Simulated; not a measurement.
**KZnPO4: Electric field gradients**

The cell is a computed structure from the Materials Project (it need not be an observed phase), taken as it stands.

Space group Pna2_1 (No. 33); a = 8.5215, b = 8.9596, c = 5.2705 Å.

| site | Wyckoff | site symmetry | x | y | z |
| --- | --- | --- | --- | --- | --- |
| K | 4a | 1 | 0.9955 | 0.7652 | 0.5280 |
| Zn | 4a | 1 | 0.3071 | 0.0884 | 0.5189 |
| P | 4a | 1 | 0.7104 | 0.0737 | 0.5233 |
| O13 | 4a | 1 | 0.2425 | 0.0646 | 0.8669 |
| O17 | 4a | 1 | 0.5330 | 0.0839 | 0.5492 |
| O21 | 4a | 1 | 0.7728 | 0.2131 | 0.3875 |
| O25 | 4a | 1 | 0.7171 | 0.5588 | 0.2905 |

One atom of each set is listed.

Method: Kohn–Sham DFT, PBE, plane waves and PAW, scalar-relativistic, 420 eV cutoff, Γ-centred 3×3×5 k-points, Fermi–Dirac smearing 0.02 eV.

Conventions: |V_zz| ≥ |V_yy| ≥ |V_xx|, η = (V_xx − V_yy)/V_zz, C_Q = eQV_zz/h.

⁴¹K: I = 3/2, Q = 73.40 mb; Zn-67: I = 5/2, Q = 122.0 mb; 17O: I = 5/2, Q = -25.58 mb. Quadrupole moments are those of Pyykkö's year-2017 table.

```
site  atoms                                                         first shell  V_xx, V_yy, V_zz (10²¹ V/m²)     η  C_Q (MHz)
   K      4                         3 O at 2.68–2.76 Å; also 6 O at 2.99–3.26 Å             0.41, 1.35, -1.76  0.54      -3.13
  Zn      4                                                  4 O at 1.93–1.94 Å            -0.94, -1.99, 2.93  0.36       8.65
   P      4                                                  4 O at 1.52–1.54 Å            0.029, 0.17, -0.20  0.71          –
 O13      4  1 P at 1.54 Å, 1 Zn at 1.93 Å, angle 122°; also 2 K at 2.68–2.99 Å            -2.28, -6.59, 8.87  0.49      -5.49
 O17      4  1 P at 1.52 Å, 1 Zn at 1.93 Å, angle 170°; also 3 K at 3.01–3.20 Å           -4.99, -5.60, 10.59  0.06      -6.55
 O21      4  1 P at 1.53 Å, 1 Zn at 1.93 Å, angle 129°; also 2 K at 2.74–3.01 Å            -2.67, -6.51, 9.18  0.42      -5.68
 O25      4  1 P at 1.54 Å, 1 Zn at 1.94 Å, angle 118°; also 2 K at 2.76–3.26 Å            -1.92, -6.78, 8.71  0.56      -5.38
```

At O17 V_zz points along the line of its two bonds (within 2°).

P has no stable isotope with a ground-state quadrupole moment in the table, so no C_Q is given.

At this cell the PBE pressure is 6 GPa, so with PBE the cell would grow if it were relaxed. The entry's cell may itself be off. The largest force is 0.8 eV/Å, so the atoms aren't at the calculated equilibrium and relaxing them would move these values.

Timing: the run behind this (28 atoms in its input) took 63 s (wall time) on one thread of Intel Xeon 6975P-C (Granite Rapids). Launch command: `dft run input.yaml --threads 1 --pin off --max-ram 2560MiB --backend cpu --events-out ev --progress --plain --runs-dir out`. The host was shared, and the program was a development build.
